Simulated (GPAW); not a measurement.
Nd3AlC in GPAW: convergence with smearing width (eV)

Crystal: Nd3AlC.

```
Nd Al C
1.0
     5.10012    0.00000    0.00000
     0.00000    5.10012    0.00000
     0.00000    0.00000    5.10012
Nd Al C
3 1 1
Direct
  0.00000 0.50000 0.50000
  0.50000 0.00000 0.50000
  0.50000 0.50000 0.00000
  0.00000 0.00000 0.00000
  0.50000 0.50000 0.50000
```

The cell comes from a database or a generator and needn't be the stable form of this composition.

- Program: GPAW 26.7.0
- Task: convergence study
- Functional: PBE
- Potentials or basis: GPAW PAW data sets (gpaw-data 1.2.1)
- Cutoff: 800 eV
- Basis: pw
- k mesh: 3 × 3 × 3
- Occupations: fermi-dirac, width 0.5 eV
- Spin: collinear spin, ferromagnetic start
- Starting moments: [3.0, 3.0, 3.0, 0.0, 0.0] μB

These are the settings of the first run; the series varies smearing width (eV), with any setting tied to it.

Hardware: 1 thread of Arm Neoverse V1 (shared host).

Question: The values tried are 0.5, 0.3, 0.2, 0.15, 0.1, 0.05, 0.025, 0.01, loosest first. From which on does the energy stay within 1 meV/atom of the tightest run that finished?

Answer: From 0.025 on.

```tsv
smearing width (eV)	energy less the tightest run, at zero smearing (meV/atom)	pressure (GPa)	largest site moment (μB)	SCF cycles	CPU time (s)	peak memory (GiB)
0.5	-436.62	-0.25	2.94	16	120	0.35
0.3	-230.12	-1.29	3.13	17	130	0.35
0.2	-120.45	-1.95	3.14	17	130	0.34
0.15	-71.86	-2.35	3.13	18	130	0.35
0.1	-32.40	-2.82	3.12	21	150	0.35
0.05	-6.74	-3.31	3.11	22	160	0.35
0.025	-0.68	-3.49	3.11	24	180	0.35
0.01	0.00	-3.57	3.11	23	170	0.35
```

Against the tightest run, the pressure stays within 0.1 GPa from 0.025 on; the largest site moment stays within 0.02 μB from 0.15 on. Narrower smearing needs a denser k mesh, so at a fixed mesh the narrowest width isn't the most accurate. The tightest run that finished is the yardstick and may itself not be fully converged.

Caveat, for the tightest run too: the k mesh is coarse (spacing up to 0.41 Å⁻¹), so the values aren't converged; one-centre terms of the f shell are cut off; the magnetic or orbital state may not be the lowest. The state reached can hang on the start; a lower one may exist.
